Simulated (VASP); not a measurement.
# X-ray absorption at a core edge: compounds in the rock-salt structure

PBE, X-ray absorption, supercell core hole, VASP 6.6.1. Shell: 1s; Electrons taken from the shell: 1; Excited electron: removed; Approximation: final; Cell repeated: 3 × 3 × 3; k mesh: 2 × 2 × 2. Cutoff, mesh and other numerical settings are chosen for each system.

| System | Element with the hole | Onset on the program's own scale (eV) | Main peak above the onset (eV) |
|---|---|---|---|
| ZrC | C | ? | ? |
| HfC | C | 284.0 | 9.7 |
| HfN | N | 397.1 | 3.0 |
| MgO | Mg | 1269.2 | 0.9 |
| NaF | F | 669.2 | 2.3 |
| NaCl | Na | 1041.6 | 0.9 |
| CaSe | Ca | 3955.5 | 4.3 |

What does the same calculation give for ZrC?

## Answer

Onset on the program's own scale (eV): 283.6; Main peak above the onset (eV): 3.8.

## Input for NaF

INCAR:
```
GGA = PE ; PREC = Normal
ENCUT = 500 ; EDIFF = 1E-5
LREAL = Auto ; LASPH = True
ALGO = Normal ; NELM = 120
LWAVE = False ; LCHARG = False
ISMEAR = 0 ; SIGMA = 0.1
ICORELEVEL = 2 ; CLNT = 1
CLN = 1 ; CLL = 0
CLZ = 1 ; CH_LSPEC = True
CH_SIGMA = 0.3 ; CH_NEDOS = 2000
CH_AMPLIFICATION = 540.0 ; NBANDS = 570
NELECT = 432.0
```

KPOINTS:
```
k-points
0
Gamma
  2 2 2
```

POSCAR:
```
NaF
1.0
    0.0000000000      6.9600000000      6.9600000000
    6.9600000000      0.0000000000      6.9600000000
    6.9600000000      6.9600000000      0.0000000000
F F Na
1 26 27
Direct
    0.1666666667      0.1666666667      0.1666666667
    0.1666666667      0.1666666667      0.5000000000
    0.1666666667      0.1666666667      0.8333333333
    0.1666666667      0.5000000000      0.1666666667
    0.1666666667      0.5000000000      0.5000000000
    0.1666666667      0.5000000000      0.8333333333
    0.1666666667      0.8333333333      0.1666666667
    0.1666666667      0.8333333333      0.5000000000
    0.1666666667      0.8333333333      0.8333333333
    0.5000000000      0.1666666667      0.1666666667
    0.5000000000      0.1666666667      0.5000000000
    0.5000000000      0.1666666667      0.8333333333
    0.5000000000      0.5000000000      0.1666666667
    0.5000000000      0.5000000000      0.5000000000
    0.5000000000      0.5000000000      0.8333333333
    0.5000000000      0.8333333333      0.1666666667
    0.5000000000      0.8333333333      0.5000000000
    0.5000000000      0.8333333333      0.8333333333
    0.8333333333      0.1666666667      0.1666666667
    0.8333333333      0.1666666667      0.5000000000
    0.8333333333      0.1666666667      0.8333333333
    0.8333333333      0.5000000000      0.1666666667
    0.8333333333      0.5000000000      0.5000000000
    0.8333333333      0.5000000000      0.8333333333
    0.8333333333      0.8333333333      0.1666666667
    0.8333333333      0.8333333333      0.5000000000
    0.8333333333      0.8333333333      0.8333333333
    0.0000000000      0.0000000000      0.0000000000
    0.0000000000      0.0000000000      0.3333333333
    0.0000000000      0.0000000000      0.6666666667
    0.0000000000      0.3333333333      0.0000000000
    0.0000000000      0.3333333333      0.3333333333
    0.0000000000      0.3333333333      0.6666666667
    0.0000000000      0.6666666667      0.0000000000
    0.0000000000      0.6666666667      0.3333333333
    0.0000000000      0.6666666667      0.6666666667
    0.3333333333      0.0000000000      0.0000000000
    0.3333333333      0.0000000000      0.3333333333
    0.3333333333      0.0000000000      0.6666666667
    0.3333333333      0.3333333333      0.0000000000
    0.3333333333      0.3333333333      0.3333333333
    0.3333333333      0.3333333333      0.6666666667
    0.3333333333      0.6666666667      0.0000000000
    0.3333333333      0.6666666667      0.3333333333
    0.3333333333      0.6666666667      0.6666666667
    0.6666666667      0.0000000000      0.0000000000
    0.6666666667      0.0000000000      0.3333333333
    0.6666666667      0.0000000000      0.6666666667
    0.6666666667      0.3333333333      0.0000000000
    0.6666666667      0.3333333333      0.3333333333
    0.6666666667      0.3333333333      0.6666666667
    0.6666666667      0.6666666667      0.0000000000
    0.6666666667      0.6666666667      0.3333333333
    0.6666666667      0.6666666667      0.6666666667
```

Commands:
```
cat potpaw_PBE.64/F_GW/POTCAR potpaw_PBE.64/F_GW/POTCAR potpaw_PBE.64/Na_sv_GW/POTCAR > POTCAR
mpirun -np 4 vasp_std > vasp.out
```

Cost: 7 timed runs behind this (inputs of 54 atoms) took 2 to 15 min of wall time each (median 6.1 min), on 4 MPI ranks of various AMD EPYC and Intel Xeon processors. The hosts were shared, so the times are rough.
